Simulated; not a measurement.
A (100) slab of TaAs₂ (C2/m (No. 12)), 12 planes, outer planes As (top) and As (bottom), with 18 atoms (Ta6As12) in a surface cell of A = 26.804 Å², as cut from the bulk:

```
CELL_PARAMETERS angstrom
3.41905 0.00000 0.00000
0.00000 7.83966 0.00000
0.00000 0.00000 25.74319
ATOMIC_POSITIONS crystal
As 0.00000 0.53797 0.29134
As 0.50000 0.14548 0.30595
Ta 0.50000 0.80354 0.31122
Ta 0.00000 0.30161 0.37043
As 0.00000 0.95967 0.37570
As 0.50000 0.56718 0.39031
As 0.50000 0.23969 0.45051
As 0.00000 0.84720 0.46512
Ta 0.00000 0.50526 0.47039
Ta 0.50000 0.00332 0.52961
As 0.50000 0.66138 0.53488
As 0.00000 0.26889 0.54949
As 0.00000 0.94140 0.60969
As 0.50000 0.54891 0.62430
Ta 0.50000 0.20697 0.62957
Ta 0.00000 0.70504 0.68878
As 0.00000 0.36310 0.69405
As 0.50000 0.97061 0.70866
```

Level of theory: DFT PBE, scalar-relativistic, plane waves, PAW. Plane waves to 420 eV, a k mesh through Γ of 10×5×1 on the computed 18-atom cell and Gaussian smearing (0.10 eV); no spin polarisation.

Against the same 18 atoms in the bulk, the slab as cut lies 5.563 eV higher and the relaxed slab 4.985 eV higher.

(1) Work out the surface energy before and after relaxation.

(2) What is the ideal work of this cut, per area?

## Answers

(1) The slab has two faces, so γ = (E_slab − N·E_bulk)/(2A), the mean of both. As cut: 5.563/(2 × 26.804) = 0.1038 eV/Å², and 1 eV/Å² = 16.02 J/m², so γ = 1.66 J/m². Relaxed: 4.985/(2 × 26.804) = 0.0930 eV/Å² = 1.49 J/m². Relaxation recovers 10 % of the cost of cutting.

(2) Griffith's ideal work is 2γ: 3.32 J/m² if the new faces stay rigid, 2.98 J/m² if they relax. Other cuts parallel to this plane can cost less. One thickness was run, 12 planes, so γ can still shift with it.

Wall-clock times, where recorded: PBE cell relaxation (6 atoms), 2 min on one thread of AMD EPYC 9R45 (Zen 5); PBE single point (2 runs, 6 to 18 atoms), 62 s to 4.1 min each on 2 threads of Intel Xeon at 2.5 GHz (Skylake/Cascade Lake); PBE relaxation (18 atoms), 23 min on 2 threads of Intel Xeon at 2.5 GHz (Skylake/Cascade Lake). The times give a sense of scale, and aren't a controlled comparison. The hosts were shared, and the program was a development build.
